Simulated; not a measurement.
**CoO: the effect of functional**

Crystal: CoO.

```xyz
2
Lattice="1.6022 0.9250 2.5665 -1.6022 0.9250 2.5665 0.0000 -1.8501 2.5665" Properties=species:S:1:pos:R:3 pbc="T T T"
Co    0.0000    0.0000    7.6915
O     0.0000    0.0000    5.7824
```

Measurements of this composition are mostly on another form, of space group No. 225.

Alike in all runs:

- Program: an electronic-structure code
- Task: band structure
- Potentials or basis: all-electron LAPW, scalar-relativistic
- Basis error allowed: 0.001 eV/atom
- k mesh: 10 × 10 × 10
- Occupations: fermi-dirac, width 0.05 eV
- Spin: collinear spin, ferromagnetic start
- Starting moments: [2.0, 0.0] μB

```tsv
functional	cutoff	pressure (GPa)	moment (μB)
PBEsol	455 eV (chosen from the basis error)	?	?
LDA	455 eV (chosen from the basis error)	-15.9	2.63
r2SCAN	456 eV (chosen from the basis error)	4.5	3.00
```

Problem. What does the run with functional PBEsol give?

Solution. Pressure -7.9 GPa; moment 2.78 μB.

Caveats: a cell with one magnetic atom can't hold antiferromagnetic order, which such compounds often take.

Timing: 3 timed runs behind this (inputs of 2 atoms) needed 40 to 75 s of wall time each, on 2 threads of Intel Xeon Platinum 8259CL (Skylake/Cascade Lake) or Intel Xeon Platinum 8375C (Ice Lake). The hosts were shared with other jobs. The program was a development build.
